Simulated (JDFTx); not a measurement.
TePd:

```xyz
4
Lattice="4.1521 0.0000 0.0000 -2.0760 3.5958 0.0000 0.0000 0.0000 5.6719" Properties=species:S:1:pos:R:3 pbc="T T T"
Te    2.0761    1.1986    4.2539
Te    0.0000    2.3972    1.4180
Pd    0.0000    0.0000    2.8359
Pd    0.0000    0.0000    0.0000
```

```yaml
Program: JDFTx 1.7.0 (patched build)
Task: single point
Functional: PBEsol
Potentials_or_basis: PseudoDojo-SR-PBEsol-0.4.1-standard with smoothed tails
Cutoff: 1116 eV
Density_cutoff: 8925 eV
k_mesh: 7 × 7 × 5
Occupations: fermi-dirac, width 0.05 eV
Spin: no spin polarisation
```

On this cell: pressure -0.3 GPa; largest force under 0.003 eV/Å; band gap on the k mesh none (metal or under the smearing width).

The same run follows on a disturbed copy (atoms moved at random, drawn with an rms of 0.05 Å):

```
CELL_PARAMETERS angstrom
4.15210 0.00000 0.00000
-2.07605 3.59582 0.00000
0.00000 0.00000 5.67190
ATOMIC_POSITIONS crystal
Te 0.66944 0.33727 0.74893
Te 0.33547 0.66746 0.24351
Pd 0.01528 0.01172 0.50876
Pd 0.98641 0.00465 0.00052
```

Problem. What does the disturbed cell give?

Solution. The energy (extrapolated to zero smearing) moves by +6.5 meV/atom; pressure -0.1 GPa; largest force 0.437 eV/Å; band gap on the k mesh none (metal or under the smearing width).

Forces in eV/Å, atoms in the order of the input:
```
Te  -0.038  0.081  0.034
Te  -0.130  0.079  0.251
Pd  -0.061 -0.108 -0.420
Pd   0.228 -0.052  0.136
```

Stress tensor (GPa, compression positive):
```
 0.34  0.19  0.01
 0.19  0.17 -0.01
 0.01 -0.01 -0.80
```

Caveats: this set's palladium file may shift the pressure by some GPa.

Run times: of two timed runs behind this (PBEsol single point; inputs of 4 atoms), the shorter took 4.3 min of wall time and the longer 28 min, on one thread of AMD EPYC 7R43 (Zen 3) or Intel Xeon Platinum 8259CL (Skylake/Cascade Lake). Launch command: `jdftx -c 1 -i TePd.in -o TePd.out`. The hosts were shared with other jobs, which can slow a run.
